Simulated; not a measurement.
## Ca under compression and expansion

Space group Fm-3m (No. 225). a = 5.577 Å, b = 5.577 Å, c = 5.577 Å, α = 90.00°, β = 90.00°, γ = 90.00°
```
atom  site  symmetry       x       y       z
  Ca    4a      m-3m  0.0000  0.0000  0.0000
```

The runs use the primitive cell with vectors (0.000, 2.788, 2.788), (2.788, 0.000, 2.788), (2.788, 2.788, 0.000) Å, to which the k mesh refers.

The cell is the one relaxed in the Materials Project (mp-45), not relaxed further here; entries there can be hypothetical.

All numbers are computed: DFT, r2SCAN, all-electron LAPW, scalar-relativistic; DFT, r2SCAN, PAW with the program's default frozen-core files, scalar-relativistic.

For LAPW: a Γ-centred 13×13×13 k mesh, Fermi–Dirac smearing of 0.05 eV, basis error target 0.5 meV/atom, no spin polarisation. PAW takes a cutoff of 500 eV at this cell (files made with PBE, cores remade for this functional). The runs share mesh, smearing and spin set-up. Plane-wave (PAW) pressures include the program's estimate of the Pulay term.

The cell above is scaled evenly, with fractional coordinates and shape held.

| V/V(cell) | V (Å³/atom) | P, LAPW (GPa) | P, PAW (GPa) | free energy over the lowest listed, PAW (meV/atom) |
| --- | --- | --- | --- | --- |
| 0.9405 | 40.781 | 1.10 | 1.10 | 7.6 |
| 0.9700 | 42.060 | ? | ? | ? |
| 1.0000 | 43.361 | -0.10 | -0.10 | 0.0 |
| 1.0300 | 44.662 | -0.60 | -0.59 | 2.8 |
| 1.0600 | 45.963 | -1.03 | -1.03 | 9.5 |

Problem. Fill in the row V/V(cell) = 0.9700.

Solution. P, LAPW (GPa) = 0.46, P, PAW (GPa) = 0.47, free energy over the lowest listed, PAW (meV/atom) = 1.5.

Problem. What do Birch–Murnaghan fits to the pressures give?

Solution. LAPW: V0 = 43.12 Å³/atom, B0 = 18 GPa, B0′ = 3.3; PAW: V0 = 43.12 Å³/atom, B0 = 18 GPa, B0′ = 3.3.

PAW's V0 lies 0.02 % from the all-electron value and its B0 -0.3 %. Symmetry fixes shape and coordinates here, so this is the relaxed modulus.

Time and hardware: 10 timed runs behind this needed 2.3 to 8.1 s of wall time each (median 2.7 s), on one thread of Intel Xeon 6975P-C (Granite Rapids). Launch command: `dft run input.yaml --threads 1 --pin off --max-ram 2048MiB --backend cpu --events-out ev --progress --plain --runs-dir out`. The hosts were shared, and the program was a development build.
